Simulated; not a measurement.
## Settings and field gradients in KPH₂O₄

Cell: a refined structure from the COD, ions relaxed with PBE at fixed cell.

Space group Fdd2 (No. 43); a = 10.4400, b = 10.5300, c = 6.9000 Å.

| site | Wyckoff | site symmetry | x | y | z |
| --- | --- | --- | --- | --- | --- |
| K | 8a | ..2 | 0.5000 | 0.5000 | 0.5120 |
| H | 16b | 1 | 0.4642 | 0.8131 | 0.6311 |
| P | 8a | ..2 | 0.0000 | 0.0000 | 0.9959 |
| O9 | 16b | 1 | 0.5355 | 0.3843 | 0.1343 |
| O13 | 16b | 1 | 0.6186 | 0.0351 | 0.3777 |

One atom of each set is listed; the run and its k-mesh use a cell of 16 atoms with edges of 6.29, 6.26, 7.41 Å.

Reference run. Method: Kohn–Sham DFT, PBE, plane waves and PAW, scalar-relativistic, 420 eV cutoff, Γ-centred 4×4×4 k-points, Fermi–Dirac smearing 0.02 eV.

It gives V_zz (10²¹ V/m²) O9 10.36 (η 0.79), P -3.30 (η 0.51), H 1.55 (η 0.13), among others. Each of these runs changes the input as listed (caps on SCF iterations aside):

A. scf.mixing.algorithm: not typed → msr1; scf.mixing.beta: not typed → 0.05; scf.mixing.ndim: not typed → 8; scf.lower_state_search: not typed → standard; scf.convergence.dr2_threshold: not typed → 1e-05
B. accuracy: not typed → medium
C. hamiltonian.dispersion: not typed → d4; kpoints.mp_grid.grid: [4, 4, 4] → [5, 5, 5]
D. scf.mixing.preconditioner: not typed → kerker_dos; total_charge: not typed → -1; hamiltonian.xc: pbe → lda

Problem. How does each run end, and how far do the gradients move?

Solution. 

| run | O9 V_zz (η) | P V_zz (η) | H V_zz (η) | largest change of a gradient tensor, all atoms | note |
| --- | --- | --- | --- | --- | --- |
| A | 10.36 (0.79) | -3.30 (0.51) | 1.55 (0.13) | 0.00 | converged |
| B | 10.36 (0.79) | -3.30 (0.51) | 1.55 (0.13) | 0.00 | converged |
| C | 10.36 (0.79) | -3.30 (0.51) | 1.55 (0.13) | 0.00 | converged |
| D | 9.70 (0.76) | -3.26 (0.49) | 1.66 (0.12) | 0.75 | converged; another functional; cell charge -1 on a uniform background; no gap left; odd number of electrons without spin polarisation |

Run D moves them most, on O9 (V_zz from 10.36 to 9.70); against its own size the tensor moves most on K among sites above 0.3 (by 0.22, V_zz from -0.96 to -0.74).

Run D changes total_charge, hamiltonian.xc together, so the table can't tell their shares apart.

Cost: 5 timed runs behind this (inputs of 16 atoms) took 14 to 45 s of wall time each (median 20 s), on one thread of Intel Xeon 6975P-C (Granite Rapids). Launch command: `dft run input.yaml --threads 1 --pin off --max-ram 2560MiB --backend cpu --events-out ev --progress --plain --runs-dir out`. The hosts were shared with other jobs. The program was a development build.
